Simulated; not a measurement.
Field gradients of NaTaGeO5 from run to run

Cell of run 1: a computed structure from the Materials Project (it need not be an observed phase), taken as it stands.

Space group C2/c (No. 15); a = 7.0180, b = 8.9912, c = 7.5178 Å, β = 115.36°.

```
site  Wyckoff  site symmetry       x       y       z
  Na       4e              2  0.5000  0.1759  0.2500
  Ta       4a             -1  0.0000  0.0000  0.5000
  Ge       4e              2  0.5000  0.1801  0.7500
  O7       4e              2  0.5000  0.5634  0.7500
  O9       8f              1  0.4108  0.7082  0.3936
 O13       8f              1  0.3026  0.0572  0.5950
```

One atom of each set is listed; the run and its k-mesh use a cell of 16 atoms with edges of 5.70, 5.70, 7.52 Å.

All runs are DFT with the program (plane waves and PAW, scalar-relativistic unless spin–orbit coupling is named, Γ-centred meshes, Fermi–Dirac smearing where given) in this cell.

Run 1: PBE, atoms as given; 420 eV, 5×5×4 k-points, smearing 0.02 eV.
Run 2: r2SCAN, atoms as given; 500 eV, 5×5×4 k-points, smearing 0.02 eV.
Run 3: PBE with spin–orbit coupling, atoms as given; 420 eV, 5×5×4 k-points, smearing 0.02 eV.

```tsv
run	Ta V_zz (η)	O7 V_zz (η)	O13 V_zz (η)
1	-19.03 (0.70)	-1.26 (0.78)	9.43 (0.14)
2	-18.79 (0.69)	-1.37 (1.00)	9.41 (0.14)
3	?	?	?
```

V_zz in 10²¹ V/m²; 3 of the 6 sets of like atoms are followed.

Problem. Estimate the row of run 3.

Solution. Ta: -19.19 (0.71); O7: -1.29 (0.84); O13: 9.45 (0.14). It lies nearest to run 1, from whose tensors on these sites it differs by 0.25 at most (largest principal value of the difference, on Ta). Taken one at a time, the functional (r2SCAN with its higher cutoff) moves the tensors on these sites by up to 0.72 (largest principal value of the change, on Ta), spin–orbit coupling by 0.25 (Ta).

With these PAW files V_zz is typically within 2 to 3 % of all-electron values, but misses above 10 % occur on Ta. In run 2 the atoms aren't at the calculated equilibrium (largest force 0.35 eV/Å). The cell isn't the equilibrium one in run 2 (calculated pressure -6 GPa), and the entry's cell may itself be off.

Run times: 3 timed runs behind this (inputs of 16 atoms) needed 28 s to 3.7 min of wall time each, on one thread of Intel Xeon 6975P-C (Granite Rapids). Launch command: `dft run input.yaml --threads 1 --pin off --max-ram 3072MiB --backend cpu --events-out ev --progress --plain --runs-dir out`. The hosts were shared, so the times are rough. The program was a development build.
